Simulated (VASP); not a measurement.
# Mn (P6_3/mmc) in VASP: further runs, part 2 of 2

VASP 6.6.1. The steps go on from the part before.

## (3) Relaxation of cell and atoms, PBE

This run uses another cell than the first one, of 10.75 Å³/atom, 1.005 times its volume.

Contents of INCAR:

```
SYSTEM = Mn
PREC = Accurate ; ENCUT = 600
EDIFF = 1E-6 ; ISMEAR = 0
SIGMA = 0.1 ; LREAL = .FALSE.
LASPH = .TRUE. ; NELM = 100
ALGO = Fast ; ISIF = 3
LWAVE = .FALSE. ; LCHARG = .FALSE.
GGA = PE ; IBRION = 2
NSW = 100 ; EDIFFG = -0.005
```

Contents of KPOINTS:

```
Automatic mesh
0
G
  21 21 10
  0 0 0
```

Contents of POSCAR:

```
Mn
1.0
    2.4836457705      0.0000000000      0.0000000000
   -1.2418228852      2.1509003313      0.0000000000
    0.0000000000      0.0000000000      4.0261950000
Mn
2
Direct
    0.6666666700      0.3333333300      0.7500000000
    0.3333333300      0.6666666700      0.2500000000
```

Potentials or basis: VASP PAW PBE potentials, release 64 (Mn_pv).

Command:

```bash
$ cat potpaw_PBE.64/Mn_pv/POTCAR > POTCAR
$ mpirun -np 1 vasp_std > vasp.out
```

OUTCAR:

```text
SYSTEM = Mn
   PREC = Accurate
   ENCUT = 600
   EDIFF = 1E-6
   ISMEAR = 0
   LREAL = .FALSE.
   LASPH = .TRUE.
   NELM = 100
   ISIF = 3
   GGA = PE
   IBRION = 2
   NSW = 100
   EDIFFG = -0.005

 ion  position               nearest neighbor table
   1  0.667  0.333  0.750-   2 2.47   2 2.47   2 2.47   2 2.47   2 2.47   2 2.47
   2  0.333  0.667  0.250-   1 2.47   1 2.47   1 2.47   1 2.47   1 2.47   1 2.47

  LATTYP: Found a hexagonal cell.
 ALAT       =     2.4836457705
 C/A-ratio  =     1.6210826229

  Lattice vectors:

 A1 = (   2.4836457705,   0.0000000000,   0.0000000000)
 A2 = (  -1.2418228852,   2.1509003313,   0.0000000000)
 A3 = (   0.0000000000,   0.0000000000,   4.0261950000)

Analysis of symmetry for initial positions (statically):
=====================================================================
 Subroutine PRICEL returns:
 Original cell was already a primitive cell.

 Routine SETGRP: Setting up the symmetry group for a
 hexagonal supercell.

 Subroutine GETGRP returns: Found 24 space group operations
 (whereof 12 operations were pure point group operations)
 out of a pool of 24 trial point group operations.

The static configuration has the point symmetry D_3d.
 The point group associated with its full space group is D_6h.

Analysis of symmetry for dynamics (positions and initial velocities):
=====================================================================
 Subroutine PRICEL returns:
 Original cell was already a primitive cell.

 Routine SETGRP: Setting up the symmetry group for a
 hexagonal supercell.

 Subroutine GETGRP returns: Found 24 space group operations
 (whereof 12 operations were pure point group operations)
 out of a pool of 24 trial point group operations.

The dynamic configuration has the point symmetry D_3d.
 The point group associated with its full space group is D_6h.

 Subroutine INISYM returns: Found 24 space group operations
 (whereof 12 operations are pure point group operations),
 and found     1 'primitive' translations

----------------------------------------------------------------------------------------

                                     Primitive cell

  volume of cell :      21.5082

  direct lattice vectors                    reciprocal lattice vectors
     2.483645770  0.000000000  0.000000000     0.402633907  0.232460795  0.000000000
    -1.241822885  2.150900331  0.000000000     0.000000000  0.464921589  0.000000000
     0.000000000  0.000000000  4.026195000     0.000000000  0.000000000  0.248373464

  length of vectors
     2.483645770  2.483645771  4.026195000     0.464921589  0.464921589  0.248373464

  position of ions in fractional coordinates (direct lattice)
     0.666666670  0.333333330  0.750000000
     0.333333330  0.666666670  0.250000000

  ion indices of the primitive-cell ions
   primitive index   ion index
                 1           1
                 2           2

----------------------------------------------------------------------------------------

 KPOINTS: Automatic mesh

Automatic generation of k-mesh.
 Grid dimensions read from file:
 generate k-points for:   21   21   10

 Generating k-lattice:

[... 45 lines left out ...]
   total plane-waves  NPLWV =  12800
   dimension x,y,z NGX =    20 NGY =   20 NGZ =   32
   dimension x,y,z NGXF=    40 NGYF=   40 NGZF=   64
   ions per type =               2
   NGX,Y,Z   is equivalent  to a cutoff of  13.39, 13.39, 13.21 a.u.
   NGXF,Y,Z  is equivalent  to a cutoff of  26.77, 26.77, 26.43 a.u.
 SYSTEM =  Mn
   PREC   = accura    normal or accurate (medium, high low for compatibility)
   ISTART =      0    job   : 0-new  1-cont  2-samecut
   ICHARG =      2    charge: 1-file 2-atom 10-const
   ISPIN  =      1    spin polarized calculation?
   LNONCOLLINEAR =      F non collinear calculations
   LSORBIT =      F    spin-orbit coupling
   LASPH  =      T    aspherical Exc in radial PAW
   ENCUT  =  600.0 eV  44.10 Ry    6.64 a.u.   4.96  4.96  8.04*2*pi/ulx,y,z
   NELM   =    100;   NELMIN=  2; NELMDL= -5     # of ELM steps
   EDIFF  = 0.1E-05   stopping-criterion for ELM
   LREAL  =      F    real-space projection
   EDIFFG = -.5E-02   stopping-criterion for IOM
   NSW    =    100    number of steps for IOM
   IBRION =      2    ionic relax: 0-MD 1-quasi-New 2-CG
   NFREE  =      1    steps in history (QN), initial steepest desc. (CG)
   ISIF   =      3    stress and relaxation
   ISYM   =      2    0-nonsym 1-usesym 2-fastsym
   POTIM  = 0.5000    time-step for ionic-motion
   TEBEG  =    0.0;   TEEND  =   0.0 temperature during run
   PSTRESS=    0.0 pullay stress
   NELECT =      26.0000    total number of electrons
   NUPDOWN=      -1.0000    fix difference up-down
   EMIN   =  10.00;   EMAX   =-10.00  energy-range for DOS
   EFERMI =   0.00;   METHOD = LEGACY
   ISMEAR =     0;   SIGMA  =   0.10  broadening in eV -4-tet -1-fermi 0-gaus
   EFERMI_NEDOS =   21; number of points for ismear=-14 and -15
   IALGO  =     68    algorithm
   IMIX   =      4    mixing-type and parameters
     AMIX     =   0.40;   BMIX     =  1.00
     AMIX_MAG =   1.60;   BMIX_MAG =  1.00
  volume/ion in A,a.u.               =      10.75        72.57
  Fermi-wavevector in a.u.,A,eV,Ry     =   1.743938  3.295565 41.379665  3.041320
  Thomas-Fermi vector in A             =   2.815914
   LORBIT       =      0    0 simple, 1 ext, 2 COOP (PROOUT), +10 PAW based schemes
   GGA     = PE    functional components
   LHFCALC =     F    Hartree Fock is set to
   AEXX    =    0.0000 exact exchange contribution
   IVDW    =     0    specifies the selected vdW correction
   LEPSILON=     F    determine dielectric tensor
   LRPA    =     F    only Hartree local field effects (RPA)
 conjugate gradient relaxation of ions
 non-spin polarized calculation
 RMM-DIIS sequential band-by-band and
 Gauss-broadening in eV      SIGMA  =   0.10
  energy-cutoff  :      600.00
  volume of cell :       21.51
 maximum number of plane-waves:       756
 NGX is ok and might be reduce to    20
   NGX =  9   NGY =  9   NGZ = 17

--------------------------------------- Ionic step        1  -------------------------------------------

 number of electron      26.0000022 magnetization

 Free energy of the ion-electron system (eV)
  ---------------------------------------------------
  ext. energy  EPLUGINS =         0.00000000
  ---------------------------------------------------
  free energy    TOTEN  =       -17.89410141 eV

  energy without entropy =      -17.87909801  energy(sigma->0) =      -17.88659971

------------------------ aborting loop because EDIFF is reached ----------------------------------------

  FORCE on cell =-STRESS in cart. coord.  units (eV):
  Direction    XX          YY          ZZ          XY          YZ          ZX
  --------------------------------------------------------------------------------------
  -------------------------------------------------------------------------------------
  Total       -0.1668426     -0.1668426     -0.2725428     -0.0000000     -0.0000000     -0.0000000
  in kB      -12.4283272    -12.4283272    -20.3020818     -0.0000000     -0.0000000     -0.0000000
  external PRESSURE =     -15.0529121 kB  Pullay stress =       0.0000000 kB
[... 275 lines left out ...]
--------------------------------------- Ionic step        9  -------------------------------------------

 number of electron      26.0000022 magnetization

 Free energy of the ion-electron system (eV)
  ---------------------------------------------------
  ext. energy  EPLUGINS =         0.00000000
  ---------------------------------------------------
  free energy    TOTEN  =       -17.89466946 eV

  energy without entropy =      -17.87970335  energy(sigma->0) =      -17.88718641

 E-fermi :  10.4256     XC(G=0): -14.0457

 val. band max:       10.4254860548   @ k =   0.3810   0.0000   0.2000
 cond. band min:      10.4276950289   @ k =   0.2857   0.1905   0.5000
 fundamental gap:      0.0022089741
 Fermi energy:        10.4255658500

 k-point     1 :       0.0000    0.0000    0.0000
  band No.  band energies     occupation
      1     -37.8495      2.00000
      2     -37.1780      2.00000
      3     -37.1780      2.00000
      4     -37.0718      2.00000
      5     -37.0718      2.00000
      6     -37.0628      2.00000
[... 457 lines left out ...]
      4     -37.2528      2.00000
      5     -37.1364      2.00000
      6     -37.1250      2.00000
[... 9 lines left out ...]
     16      11.2927      0.00000
     17      12.2451      0.00000

 [... further k-points ...]

------------------------ aborting loop because EDIFF is reached ----------------------------------------

  FORCE on cell =-STRESS in cart. coord.  units (eV):
  Direction    XX          YY          ZZ          XY          YZ          ZX
  --------------------------------------------------------------------------------------
  -------------------------------------------------------------------------------------
  Total       -0.0065223     -0.0065223      0.0018525     -0.0000000      0.0000000     -0.0000000
  in kB       -0.4883604     -0.4883604      0.1387050     -0.0000000      0.0000000     -0.0000000
  external PRESSURE =      -0.2793386 kB  Pullay stress =       0.0000000 kB
[... 17 lines left out ...]
  FREE ENERGIE OF THE ION-ELECTRON SYSTEM (eV)
  ---------------------------------------------------
  free  energy   TOTEN  =       -17.8946694631 eV

  energy  without entropy=      -17.8797033545  energy(sigma->0) =      -17.88718641

 reached required accuracy - stopping structural energy minimisation
```

OSZICAR:

```text
N       E                     dE             d eps       ncg     rms          rms(c)
DAV:   1     0.253850351789E+03    0.25385E+03   -0.17650E+04  9824   0.236E+03
DAV:   2    -0.109275491782E+02   -0.26478E+03   -0.26160E+03  9946   0.542E+02
DAV:   3    -0.211231225211E+02   -0.10196E+02   -0.98944E+01 11204   0.120E+02
[... 64 lines left out ...]
   8 F= -.17894669E+02 E0= -.17887184E+02  d E =-.295971E-04
       N       E                     dE             d eps       ncg     rms          rms(c)
DAV:   1    -0.178946731383E+02   -0.41101E-05   -0.95535E-05  9813   0.100E-01    0.152E-02
RMM:   2    -0.178946697852E+02    0.33531E-05   -0.44310E-06  7612   0.271E-02    0.574E-03
RMM:   3    -0.178946694631E+02    0.32210E-06   -0.12348E-06  5186   0.105E-02
   9 F= -.17894669E+02 E0= -.17887186E+02  d E =-.299392E-04
```

Wall time 4 min (1 thread of Intel Xeon Platinum 8488C (Sapphire Rapids), shared host); peak memory 0.23 GiB.

What came out:

- Free energy: -17.8947 eV
- Relaxed volume: 10.70 Å³/atom
- Relaxed cell: a = 2.481 Å, b = 2.481 Å, c = 4.013 Å, α = 90.00°, β = 90.00°, γ = 120.00°
- Space group after relaxing (to 0.05 Å): P6_3/mmc (No. 194)
- Energy gained by relaxing: 0.3 meV/atom
- Ionic steps: 9
- Pressure after relaxing: 0.0 GPa
- Band gap on the k mesh: none (metal or under the smearing width)

Step by step:
| step | energy change (eV) | largest force (eV/Å) | pressure (GPa) | volume (Å³) |
| --- | --- | --- | --- | --- |
| 1 | 0.0000 | 0.0000 | -1.51 | 21.51 |
| 2 | 0.0012 | 0.0000 | 2.66 | 21.20 |
| 3 | -0.0005 | 0.0000 | -0.01 | 21.40 |
| 4 | -0.0005 | 0.0000 | 0.08 | 21.39 |
| 5 | -0.0005 | 0.0000 | 0.00 | 21.39 |
| 6 | -0.0006 | 0.0000 | 0.17 | 21.40 |
| 7 | -0.0006 | 0.0000 | -0.09 | 21.40 |
| 8 | -0.0006 | 0.0000 | 0.05 | 21.40 |
| 9 | -0.0006 | 0.0000 | -0.03 | 21.40 |

Final structure:
```xyz
2
Lattice="2.4813 0.0000 0.0000 -1.2407 2.1489 0.0000 0.0000 0.0000 4.0131" Properties=species:S:1:pos:R:3 pbc="T T T"
Mn    1.2407    0.7163    3.0098
Mn    0.0000    1.4326    1.0033
```

Levels at points of the mesh, in eV from the Fermi level:
| k point | band 11 | band 12 | band 13 | band 14 | band 15 | band 16 |
| --- | --- | --- | --- | --- | --- | --- |
| (0.00, 0.00, 0.00) | -0.95 | -0.47 | -0.47 | 0.05 | 0.05 | 0.75 |
| (0.00, 0.00, 0.50) | -1.03 | -1.03 | -1.03 | -1.03 | 1.20 | 1.20 |

Caveat: the run has no spin polarisation. Spin polarisation is off, so any magnetic state and its effect on volume and gap are missing.

## (4) Single point, PBE, collinear spin, typed start

This run uses another cell than the first one, of 10.75 Å³/atom, 1.005 times its volume.

Contents of INCAR:

```
SYSTEM = Mn
  ALGO = Normal
  EDIFF = 1E-7
  ENCUT = 520
  GGA = PE
  ISIF = 2
  ISMEAR = 0
  ISPIN = 2
  LASPH = .TRUE.
  LCHARG = .FALSE.
  LMAXMIX = 4
  LORBIT = 11
  LREAL = .FALSE.
  LWAVE = .FALSE.
  MAGMOM = 4 4
  NBANDS = 24
  NELM = 150
  PREC = Accurate
  SIGMA = 0.1
```

Contents of KPOINTS:

```
k-points
0
G
  9 9 4
  0 0 0
```

POSCAR is that of step 3.

Command:

```bash
$ cat potpaw_PBE.64/Mn_pv/POTCAR > POTCAR
$ mpirun -np 1 vasp_std > vasp.out
```

Wall time 24 s (1 thread of Intel Xeon Platinum 8488C (Sapphire Rapids), shared host); peak memory 0.14 GiB.

It converged, with:

```yaml
Free_energy: -17.8905 eV
Pressure: -1.2 GPa
Band_gap_on_the_k_mesh: none (metal or under the smearing width)
Net_moment: 0.00 μB per cell
Valence_electrons_inside_the_program's_atomic_spheres: Mn 11.98
```

Stress tensor (GPa, compression positive):
```
-1.06  0.00  0.00
 0.00 -1.06  0.00
 0.00  0.00 -1.34
```

Levels at points of the mesh, in eV from the Fermi level:
Spin up:
```csv
k point,band 10,band 11,band 12,band 13,band 14,band 15,band 16,band 17
"(0.00, 0.00, 0.00)",-0.94,-0.94,-0.47,-0.47,0.06,0.06,0.73,1.61
"(0.00, 0.00, 0.50)",-1.53,-1.01,-1.01,-1.01,-1.01,1.19,1.19,1.19
```
Spin down:
| k point | band 11 | band 12 | band 13 | band 14 | band 15 | band 16 |
| --- | --- | --- | --- | --- | --- | --- |
| (0.00, 0.00, 0.00) | -0.94 | -0.47 | -0.47 | 0.06 | 0.06 | 0.73 |
| (0.00, 0.00, 0.50) | -1.01 | -1.01 | -1.01 | -1.01 | 1.19 | 1.19 |

Caveat: the k mesh is coarse (spacing up to 0.39 Å⁻¹), so the values aren't converged; the starting moments collapsed, and a magnetic state may lie lower.
